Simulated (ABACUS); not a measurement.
Runs of ABACUS 3.10.1 on ZrO2. It takes space group Fm-3m (No. 225, cubic). The conventional cell has a = 5.090 Å, b = 5.090 Å, c = 5.090 Å, α = 90.00°, β = 90.00°, γ = 90.00°. Around Zr (site symmetry m-3m) lie 8 O at 2.20 Å. O (site symmetry -43m) is surrounded by 4 Zr at 2.20 Å. Measurements of this composition are mostly on another form, of space group No. 14.

```csv
task,level,potentials or basis,cell,k mesh,cutoff (eV),optimiser,force threshold,max steps,cell moves,symmetry key,gap on the mesh (eV),pressure (GPa)
relaxation of cell and atoms,LDA,"GBRV ultrasoft 1.5 LDA, plane waves",relaxed,7 × 7 × 7,544,ASE FIRE,0.01 eV/Å,60,yes,1,3.44,-0.1
single point,PBE,"PseudoDojo NC SR 0.4.1 PBE standard, plane waves","atoms moved at random, drawn with an rms of 0.05 Å",9 × 9 × 9,1143,-,-,-,-,1,3.49,4.4
single point,LDA,"GBRV ultrasoft 1.5 LDA, plane waves",as given,7 × 7 × 7,544,-,-,-,-,1,3.34,(b)
single point,PBE,"PseudoDojo NC SR 0.4.1 PBE standard, plane waves",as given,9 × 9 × 9,1143,-,-,-,-,1,(a),3.2
```

Alike in all rows: no spin polarisation; smearing fermi-dirac 0.05 eV.

Task: Fill in the values left out.

Result: (a) 3.42; (b) -9.1.

Caveats: an odd mesh through Γ misses points on the zone boundary, where band edges often lie; there are fewer bands than atomic start orbitals, so a level may be missed at k points of high symmetry (some runs).

A k mesh can miss the band edges, and the runs leave out spin-orbit coupling on Zr.

Wall times with 3 atoms in the input: PBE single point (2 runs), 3.5 to 34 s each on 4 MPI ranks of AMD EPYC 9R45 (Zen 5); LDA band structure, 21 s on 4 MPI ranks of AMD EPYC 7R43 (Zen 3); LDA cell relaxation, 4.3 min on 4 MPI ranks of AMD EPYC 7R43 (Zen 3). Each time covers all that its run computed. The hosts were shared, so the times are rough.
